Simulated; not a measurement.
The system is CrB2.

```
Cr B
1.0
     2.97000    0.00000    0.00000
    -1.48500    2.57210    0.00000
     0.00000    0.00000    3.07000
Cr B
1 2
Cartesian
  0.0000 0.0000 0.0000
  1.4850 0.8574 1.5350
  0.0000 1.7147 1.5350
```

| Quantity | Value |
| --- | --- |
| Program | unnamed code |
| Task | relaxation of cell and atoms |
| Functional | LDA |
| Potentials or basis | built-in PAW |
| Cutoff | 420 eV (not typed: the program's choice for these potentials) |
| k mesh | 10 × 10 × 9 |
| Occupations | fermi-dirac, width 0.05 eV |
| Spin | collinear spin, ferromagnetic start |
| Starting moments | [3.0, 0.0, 0.0] μB |
| Hubbard terms | Cr d U = 4.5 eV |

At the start: volume 7.82 Å³/atom.

Task: Where does the relaxation end?

Result: It ends after 9 steps and the volume is 8.11 Å³/atom (+3.7 %); space group P6/mmm (No. 191, to 0.05 Å); moment 2.74 μB per cell.

Step by step:
```
step  energy change (eV)  largest force (eV/Å)  volume (Å³)
   1              0.0000                0.0000        23.45
   2             -0.0148                0.0000        23.81
   3             -0.0195                0.0000        24.21
   4             -0.0195                0.0000        24.29
   5             -0.0195                0.0000        24.30
   6             -0.0214                0.0000        24.30
   7             -0.0214                0.0000        24.32
   8             -0.0215                0.0000        24.32
   9             -0.0215                0.0000        24.32
```

Final structure:
```cif
data_structure
_symmetry_space_group_name_H-M 'P 1'
_symmetry_Int_Tables_number 1
_cell_length_a 2.9823
_cell_length_b 2.9823
_cell_length_c 3.1578
_cell_angle_alpha 90.000
_cell_angle_beta 90.000
_cell_angle_gamma 120.000
_cell_volume 24.32
loop_
_atom_site_label
_atom_site_type_symbol
_atom_site_fract_x
_atom_site_fract_y
_atom_site_fract_z
_atom_site_occupancy
Cr1 Cr 0.00000 0.00000 0.00000 1
B1 B 0.66667 0.33333 0.50000 1
B2 B 0.33333 0.66667 0.50000 1
```

Caveat: the magnetic or orbital state may not be the lowest; the plane-wave basis is chosen anew once the cell has moved, so the energies of steps on either side of that aren't comparable; the pressure holds a Pulay correction of +0.3 GPa for the finite cutoff; a cell with one magnetic atom can't hold antiferromagnetic order, which such compounds often take; the PAW data sets come from PBE, with cores solved anew for the run's functional, which leaves a small shift of forces and pressure; the U is typed as a test and isn't derived for this compound.

The LDA+U cell relaxation behind this (3 atoms in its input) needed 26 s of wall time on 2 threads of Intel Xeon at 2.7 GHz, with a peak memory of 0.41 GiB. Launch command: `dft run input.yaml --threads 2 --pin off --max-ram 5632MiB --backend cpu --events-out ev --progress --plain --runs-dir out`. The host was shared with other jobs. The program was a development build.
